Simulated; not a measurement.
# Se: the effect of target pressure

Se:

```
Se
1.0
     4.36620    0.00000    0.00000
    -2.18310    3.78124    0.00000
     0.00000    0.00000    4.95360
Se
3
Direct
  0.77460 0.77460 0.00000
  0.00000 0.22540 0.66667
  0.22540 0.00000 0.33333
```

Alike in all runs:

| Property | Result |
| --- | --- |
| Program | unnamed code |
| Task | relaxation of cell and atoms |
| Functional | PBEsol |
| Potentials or basis | all-electron LAPW, scalar-relativistic |
| Basis error allowed | 0.002 eV/atom |
| k mesh | 7 × 7 × 6 |
| Occupations | fermi-dirac, width 0.05 eV |
| Spin | no spin polarisation |

Each run relaxes the cell or the atoms first.

Q: One run gave: relaxed volume 19.88 Å³/atom. Which target pressure did it use?
A. 10 GPa
B. 20 GPa
C. 5 GPa
D. 0 GPa
E. 30 GPa

A: A.

```csv
target pressure,relaxed volume (Å³/atom)
0 GPa,24.18
5 GPa,21.29
10 GPa,19.88
20 GPa,18.12
30 GPa,16.46
```

Caveats: the volume moved by over 15 % (some runs).

Time and hardware: 5 timed runs behind this (PBEsol cell relaxation; inputs of 3 atoms) took 42 s to 2.9 min of wall time each (median 84 s), on 2 threads of AMD EPYC 9R45 (Zen 5). The hosts were shared with other jobs. The program was a development build.
